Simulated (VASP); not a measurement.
# LuH2 (Fm-3m) in VASP: electric field gradients with PBE

Aim: the electric field gradients of LuH2 with PBE.

All numbers are computed with VASP 6.6.1; they aren't measurements. Logs are shortened: lines on timing, memory, paths and dates and some standing lists are left out, and cuts for length are marked.

### 1 The structure

Symmetry: Fm-3m, No. 225, cubic system. The conventional cell has a = 5.033 Å, b = 5.033 Å, c = 5.033 Å, α = 90.00°, β = 90.00°, γ = 90.00°. Around Lu (site symmetry m-3m) lie 8 H at 2.18 Å. H (site symmetry -43m) is surrounded by 4 Lu at 2.18 Å.

### 2 Electric field gradients, PBE

INCAR

```
SYSTEM = LuH2
PREC = Accurate
ENCUT = 520
EDIFF = 1E-8
ISMEAR = -1
SIGMA = 0.01
LREAL = .FALSE.
LASPH = .TRUE.
NELM = 100
ALGO = Normal
ISIF = 2
LWAVE = .FALSE.
LCHARG = .FALSE.
GGA = PE
LEFG = .TRUE.
NBANDS = 20
```

KPOINTS

```
Automatic mesh
0
G
  9 9 9
  0 0 0
```

POSCAR

```
LuH2
1.0
    0.0000000000      2.5165000000      2.5165000000
    2.5165000000      0.0000000000      2.5165000000
    2.5165000000      2.5165000000      0.0000000000
Lu H
1 2
Direct
    0.0000000000      0.0000000000      0.0000000000
    0.2500000000      0.2500000000      0.2500000000
    0.7500000000      0.7500000000      0.7500000000
```

Potentials or basis: VASP PAW PBE potentials, release 64 (Lu, H).

Started as:

```sh
> cat potpaw_PBE.64/Lu/POTCAR potpaw_PBE.64/H/POTCAR > POTCAR
> mpirun -np 1 vasp_std > vasp.out
```

OUTCAR:

```text
SYSTEM = LuH2
   PREC = Accurate
   ENCUT = 520
   EDIFF = 1E-8
   ISMEAR = -1
   LREAL = .FALSE.
   LASPH = .TRUE.
   NELM = 100
   ISIF = 2
   GGA = PE

 ion  position               nearest neighbor table
   1  0.000  0.000  0.000-   3 2.18   3 2.18   3 2.18   2 2.18   2 2.18   2 2.18   3 2.18   2 2.18

   2  0.250  0.250  0.250-   1 2.18   1 2.18   1 2.18   1 2.18
   3  0.750  0.750  0.750-   1 2.18   1 2.18   1 2.18   1 2.18

  LATTYP: Found a face centered cubic cell.
 ALAT       =     5.0330000000

  Lattice vectors:

 A1 = (   0.0000000000,   2.5165000000,   2.5165000000)
 A2 = (   2.5165000000,   0.0000000000,   2.5165000000)
 A3 = (   2.5165000000,   2.5165000000,   0.0000000000)

Analysis of symmetry for initial positions (statically):
=====================================================================
 Subroutine PRICEL returns:
 Original cell was already a primitive cell.

 Routine SETGRP: Setting up the symmetry group for a
 face centered cubic supercell.

 Subroutine GETGRP returns: Found 48 space group operations
 (whereof 48 operations were pure point group operations)
 out of a pool of 48 trial point group operations.

The static configuration has the point symmetry O_h .

Analysis of symmetry for dynamics (positions and initial velocities):
=====================================================================
 Subroutine PRICEL returns:
 Original cell was already a primitive cell.

 Routine SETGRP: Setting up the symmetry group for a
 face centered cubic supercell.

 Subroutine GETGRP returns: Found 48 space group operations
 (whereof 48 operations were pure point group operations)
 out of a pool of 48 trial point group operations.

The dynamic configuration has the point symmetry O_h .

 Subroutine INISYM returns: Found 48 space group operations
 (whereof 48 operations are pure point group operations),
 and found     1 'primitive' translations

----------------------------------------------------------------------------------------

                                     Primitive cell

  volume of cell :      31.8728

  direct lattice vectors                    reciprocal lattice vectors
     0.000000000  2.516500000  2.516500000    -0.198688655  0.198688655  0.198688655
     2.516500000  0.000000000  2.516500000     0.198688655 -0.198688655  0.198688655
     2.516500000  2.516500000  0.000000000     0.198688655  0.198688655 -0.198688655

  length of vectors
     3.558868430  3.558868430  3.558868430     0.344138845  0.344138845  0.344138845

  position of ions in fractional coordinates (direct lattice)
     0.000000000  0.000000000  0.000000000
     0.250000000  0.250000000  0.250000000
     0.750000000  0.750000000  0.750000000

  ion indices of the primitive-cell ions
   primitive index   ion index
                 1           1
                 2           2
                 3           3

----------------------------------------------------------------------------------------

 KPOINTS: Automatic mesh

Automatic generation of k-mesh.
 Grid dimensions read from file:
 generate k-points for:    9    9    9

 Generating k-lattice:

  Cartesian coordinates                     Fractional coordinates (reciprocal lattice)
    -0.022076517  0.022076517  0.022076517     0.111111111  0.000000000  0.000000000
     0.022076517 -0.022076517  0.022076517     0.000000000  0.111111111  0.000000000
     0.022076517  0.022076517 -0.022076517     0.000000000  0.000000000  0.111111111

  Length of vectors
     0.038237649  0.038237649  0.038237649

  Shift w.r.t. Gamma in fractional coordinates (k-lattice)
     0.000000000  0.000000000  0.000000000

 Subroutine IBZKPT returns following result:
 ===========================================

 Found     35 irreducible k-points:

 Following reciprocal coordinates:
            Coordinates               Weight
  0.000000  0.000000  0.000000      1.000000
  0.111111  0.000000  0.000000      8.000000
  0.222222  0.000000  0.000000      8.000000
  0.333333  0.000000  0.000000      8.000000
  0.444444  0.000000  0.000000      8.000000
  0.111111  0.111111  0.000000      6.000000
[... 16 lines left out ...]
 -0.333333  0.333333  0.000000     12.000000
  0.444444  0.444444  0.000000      6.000000
 [... further k-points ...]
   k-points           NKPTS =     35   k-points in BZ     NKDIM =     35   number of bands    NBANDS=     20
   number of dos      NEDOS =    301   number of ions     NIONS =      3
   total plane-waves  NPLWV =  21952
   dimension x,y,z NGX =    28 NGY =   28 NGZ =   28
   dimension x,y,z NGXF=    56 NGYF=   56 NGZF=   56
   ions per type =               1   2
   NGX,Y,Z   is equivalent  to a cutoff of  13.08, 13.08, 13.08 a.u.
   NGXF,Y,Z  is equivalent  to a cutoff of  26.16, 26.16, 26.16 a.u.
 SYSTEM =  LuH2
   PREC   = accura    normal or accurate (medium, high low for compatibility)
   ISTART =      0    job   : 0-new  1-cont  2-samecut
   ICHARG =      2    charge: 1-file 2-atom 10-const
   ISPIN  =      1    spin polarized calculation?
   LNONCOLLINEAR =      F non collinear calculations
   LSORBIT =      F    spin-orbit coupling
   LASPH  =      T    aspherical Exc in radial PAW
   ENCUT  =  520.0 eV  38.22 Ry    6.18 a.u.   6.62  6.62  6.62*2*pi/ulx,y,z
   NELM   =    100;   NELMIN=  2; NELMDL= -5     # of ELM steps
   EDIFF  = 0.1E-07   stopping-criterion for ELM
   LREAL  =      F    real-space projection
   EDIFFG = 0.1E-06   stopping-criterion for IOM
   NSW    =      0    number of steps for IOM
   IBRION =     -1    ionic relax: 0-MD 1-quasi-New 2-CG
   NFREE  =      0    steps in history (QN), initial steepest desc. (CG)
   ISIF   =      2    stress and relaxation
   ISYM   =      2    0-nonsym 1-usesym 2-fastsym
   POTIM  = 0.5000    time-step for ionic-motion
   TEBEG  =    0.0;   TEEND  =   0.0 temperature during run
   PSTRESS=    0.0 pullay stress
   NELECT =      27.0000    total number of electrons
   NUPDOWN=      -1.0000    fix difference up-down
   EMIN   =  10.00;   EMAX   =-10.00  energy-range for DOS
   EFERMI =   0.00;   METHOD = LEGACY
   ISMEAR =    -1;   SIGMA  =   0.01  broadening in eV -4-tet -1-fermi 0-gaus
   EFERMI_NEDOS =   21; number of points for ismear=-14 and -15
   IALGO  =     38    algorithm
   IMIX   =      4    mixing-type and parameters
     AMIX     =   0.40;   BMIX     =  1.00
     AMIX_MAG =   1.60;   BMIX_MAG =  1.00
  volume/ion in A,a.u.               =      10.62        71.70
  Fermi-wavevector in a.u.,A,eV,Ry     =   1.549016  2.927215 32.646494  2.399450
  Thomas-Fermi vector in A             =   2.653883
   LORBIT       =      0    0 simple, 1 ext, 2 COOP (PROOUT), +10 PAW based schemes
   GGA     = PE    functional components
   LHFCALC =     F    Hartree Fock is set to
   AEXX    =    0.0000 exact exchange contribution
   IVDW    =     0    specifies the selected vdW correction
   LEPSILON=     F    determine dielectric tensor
   LRPA    =     F    only Hartree local field effects (RPA)
 non-spin polarized calculation
  energy-cutoff  :      520.00
  volume of cell :       31.87
 maximum number of plane-waves:       881
   NGX = 13   NGY = 13   NGZ = 13

 number of electron      27.0000002 magnetization

 Free energy of the ion-electron system (eV)
  ---------------------------------------------------
  ext. energy  EPLUGINS =         0.00000000
  ---------------------------------------------------
  free energy    TOTEN  =       -13.24952115 eV

  energy without entropy =      -13.24910775  energy(sigma->0) =      -13.24931445

 E-fermi :   2.6883     XC(G=0): -11.0375

 val. band max:        2.6804249661   @ k =  -0.3333   0.2222   0.0000
 cond. band min:       2.7684601464   @ k =  -0.4444   0.2222   0.1111
 fundamental gap:      0.0880351803
 Fermi energy:         2.6882802750

 k-point     1 :       0.0000    0.0000    0.0000
  band No.  band energies     occupation
      1     -53.5065      2.00000
      2     -24.0214      2.00000
      3     -24.0214      2.00000
      4     -24.0214      2.00000
      5      -6.6257      2.00000
      6      -2.5758      2.00000
[... 12 lines left out ...]
     19      12.5689      0.00000
     20      15.0447      0.00000

 k-point     2 :       0.1111    0.0000    0.0000
  band No.  band energies     occupation
      1     -53.5039      2.00000
      2     -24.0750      2.00000
      3     -24.0280      2.00000
      4     -24.0280      2.00000
      5      -6.3434      2.00000
      6      -2.5777      2.00000
[... 12 lines left out ...]
     19      11.5418      0.00000
     20      15.7120      0.00000

 k-point     3 :       0.2222    0.0000    0.0000
  band No.  band energies     occupation
      1     -53.4976      2.00000
      2     -24.2074      2.00000
      3     -24.0445      2.00000
      4     -24.0445      2.00000
      5      -5.5867      2.00000
      6      -2.5814      2.00000
[... 12 lines left out ...]
     19      10.6769      0.00000
     20      14.0481      0.00000

 k-point     4 :       0.3333    0.0000    0.0000
  band No.  band energies     occupation
      1     -53.4903      2.00000
      2     -24.3530      2.00000
      3     -24.0632      2.00000
      4     -24.0632      2.00000
      5      -4.6554      2.00000
      6      -2.5789      2.00000
[... 12 lines left out ...]
     19      11.1948      0.00000
     20      11.8307      0.00000

 k-point     5 :       0.4444    0.0000    0.0000
  band No.  band energies     occupation
      1     -53.4856      2.00000
      2     -24.4454      2.00000
      3     -24.0753      2.00000
      4     -24.0753      2.00000
      5      -4.0460      2.00000
      6      -2.5641      2.00000
[... 12 lines left out ...]
     19       9.3943      0.00000
     20      13.5781      0.00000
[... 353 lines left out ...]
      6      -2.6182      2.00000
[... 12 lines left out ...]
     19      11.6321      0.00000
     20      12.0401      0.00000

 k-point    22 :      -0.4444    0.3333    0.0000
  band No.  band energies     occupation
      1     -53.4789      2.00000
      2     -24.3878      2.00000
      3     -24.2356      2.00000
      4     -24.1400      2.00000
      5      -2.7275      2.00000
      6      -2.5567      2.00000
[... 12 lines left out ...]
     19      11.7569      0.00000
     20      12.1801      0.00000

 k-point    23 :      -0.3333    0.3333    0.0000
  band No.  band energies     occupation
      1     -53.4796      2.00000
      2     -24.3188      2.00000
      3     -24.3109      2.00000
      4     -24.1182      2.00000
      5      -2.8635      2.00000
      6      -2.5497      2.00000
[... 12 lines left out ...]
     19      10.9203      0.00000
     20      12.9695      0.00000

 k-point    24 :       0.4444    0.4444    0.0000
  band No.  band energies     occupation
      1     -53.4787      2.00000
      2     -24.4370      2.00000
      3     -24.1631      2.00000
      4     -24.1631      2.00000
      5      -2.6591      2.00000
      6      -2.6000      2.00000
[... 12 lines left out ...]
     19      10.1478      0.00000
     20      10.1478      0.00000

 [... further k-points ...]

------------------------ aborting loop because EDIFF is reached ----------------------------------------

  FORCE on cell =-STRESS in cart. coord.  units (eV):
  Direction    XX          YY          ZZ          XY          YZ          ZX
  --------------------------------------------------------------------------------------
  -------------------------------------------------------------------------------------
  Total       -0.0801633     -0.0801633     -0.0801633      0.0000000      0.0000000     -0.0000000
  in kB       -4.0296310     -4.0296310     -4.0296310      0.0000000      0.0000000     -0.0000000
  external PRESSURE =      -4.0296310 kB  Pullay stress =       0.0000000 kB

 VOLUME and BASIS-vectors are now :
 -----------------------------------------------------------------------------
  energy-cutoff  :      520.00
  volume of cell :       31.87
      direct lattice vectors                 reciprocal lattice vectors
     0.000000000  2.516500000  2.516500000    -0.198688655  0.198688655  0.198688655
     2.516500000  0.000000000  2.516500000     0.198688655 -0.198688655  0.198688655
     2.516500000  2.516500000  0.000000000     0.198688655  0.198688655 -0.198688655

 POSITION                                       TOTAL-FORCE (eV/Angst)
 -----------------------------------------------------------------------------------
      0.00000      0.00000      0.00000         0.000000     -0.000000      0.000000
      1.25825      1.25825      1.25825        -0.000000      0.000000     -0.000000
      3.77475      3.77475      3.77475        -0.000000      0.000000      0.000000
 -----------------------------------------------------------------------------------
    total drift:                               -0.000000     -0.000000     -0.000000

  FREE ENERGIE OF THE ION-ELECTRON SYSTEM (eV)
  ---------------------------------------------------
  free  energy   TOTEN  =       -13.2495211528 eV

  energy  without entropy=      -13.2491077463  energy(sigma->0) =      -13.24931445

 Electric field gradients (V/A^2)
---------------------------------------------------------------------
 ion       V_xx      V_yy      V_zz      V_xy      V_xz      V_yz
---------------------------------------------------------------------
   1      -0.000    -0.000    -0.000     0.001     0.001     0.001
   2       0.000     0.000     0.000     0.001     0.001     0.001
   3       0.000     0.000     0.000     0.001     0.001     0.001
---------------------------------------------------------------------

 Electric field gradients after diagonalization (V/A^2)
 (convention: |V_zz| > |V_xx| > |V_yy|)
----------------------------------------------------------------------
 ion       V_xx      V_yy      V_zz     asymmetry (V_yy - V_xx)/ V_zz
----------------------------------------------------------------------
   1      -0.001    -0.001     0.003       0.000
   2      -0.001    -0.001     0.001       0.000
   3      -0.001    -0.001     0.001       0.000
----------------------------------------------------------------------

           NMR quadrupolar parameters

 Cq : quadrupolar parameter    Cq=e*Q*V_zz/h
 eta: asymmetry parameters     (V_yy - V_xx)/ V_zz
 Q  : nuclear electric quadrupole moment in mb (millibarn)
----------------------------------------------------------------------
 ion       Cq(MHz)       eta       Q (mb)
----------------------------------------------------------------------
   1       0.000       0.000       1.000
   2       0.000       0.000       1.000
   3       0.000       0.000       1.000
----------------------------------------------------------------------
```

Wall time 49 s (1 thread of Intel Xeon Platinum 8375C at 2.90GHz (Ice Lake), shared host); peak memory 0.17 GiB.

Results:

```yaml
Free_energy: -13.2495 eV
Pressure: -0.4 GPa
Band_gap_on_the_k_mesh: none (metal or under the smearing width)
```

Levels at points of the mesh, in eV from the Fermi level:
```tsv
k point	band 10	band 11	band 12	band 13	band 14	band 15	band 16	band 17
(0.00, 0.00, 0.00)	-4.88	-4.88	-4.88	-0.62	1.42	1.42	1.42	4.23
```

Electric field gradients, principal values (V/Å²):
| atom | Vxx | Vyy | Vzz |
| --- | --- | --- | --- |
| 1 Lu | -0.001 | -0.001 | 0.003 |
| 2 H | -0.001 | -0.001 | 0.001 |
| 3 H | -0.001 | -0.001 | 0.001 |

Spin-orbit coupling is left out, which matters for the levels of Lu.
